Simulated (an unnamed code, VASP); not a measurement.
**MoSe2 in VASP and in the unnamed code**

```
Mo Se
1.0
     3.28800    0.00000    0.00000
    -1.64400    2.84749    0.00000
     0.00000    0.00000   12.90000
Mo Se
2 4
Direct
  0.66667 0.33333 0.75000
  0.33333 0.66667 0.25000
  0.66667 0.33333 0.37500
  0.33333 0.66667 0.87500
  0.66667 0.33333 0.12500
  0.33333 0.66667 0.62500
```

Alike in both runs: task relaxation of cell and atoms; functional PBEsol; dispersion D4; k mesh 9 × 9 × 2; occupations fermi-dirac, width 0.05 eV; no spin polarisation.

|  | VASP | unnamed code |
| --- | --- | --- |
| version | VASP 6.6.1 | unnamed code |
| potentials or method | VASP PAW PBE potentials, release 64 (Mo_sv, Se) | unnamed-code PAW |
| plane-wave cutoff (eV) | 600 | 420 |
| valence electrons in the cell | 52 | 92 |

The unnamed code gave:

| Quantity | Value |
| --- | --- |
| gap on the k mesh at the Fermi level, each at its own relaxed structure (eV) | 0.78 |
| relaxed volume (Å³/atom) | 19.11 |
| relaxed cell length with the largest relative difference (Å) | 3.245 |
| energy change over the relaxation (meV/atom) | -20 |

Question: Estimate VASP's values.

Answer: gap on the k mesh at the Fermi level, each at its own relaxed structure (eV): 0.77; relaxed volume (Å³/atom): 19.14; relaxed cell length with the largest relative difference (Å): 3.247; energy change over the relaxation (meV/atom): -21.

The two sets of potentials don't hold the same shells in valence.

Caveats: the PAW data sets were made with another functional, which shifts forces and pressure a little (VASP); an odd mesh through Γ misses points on the zone boundary, where band edges often lie (VASP); odd divisions of the mesh miss points on the zone boundary, where band edges often lie, so the gap on the mesh can be too wide (unnamed code); the plane-wave basis is chosen anew once the cell has moved, so the energies of steps on either side of that aren't comparable (unnamed code); the PAW data sets come from PBE, with cores solved anew for the run's functional, which leaves a small shift of forces and pressure (unnamed code).

How long it took:

- unnamed code: 72 s of wall time on 2 threads of an Intel Xeon at 2.5 GHz (Skylake/Cascade Lake), started by `dft run input.yaml --threads 2 --pin off --max-ram 5632MiB --backend cpu --events-out ev --progress --plain --runs-dir out`.

Each time is that of a single run on a shared host, so it is rough. The unnamed code's time covers its whole relaxation, of 6 steps. The unnamed code was a development build.
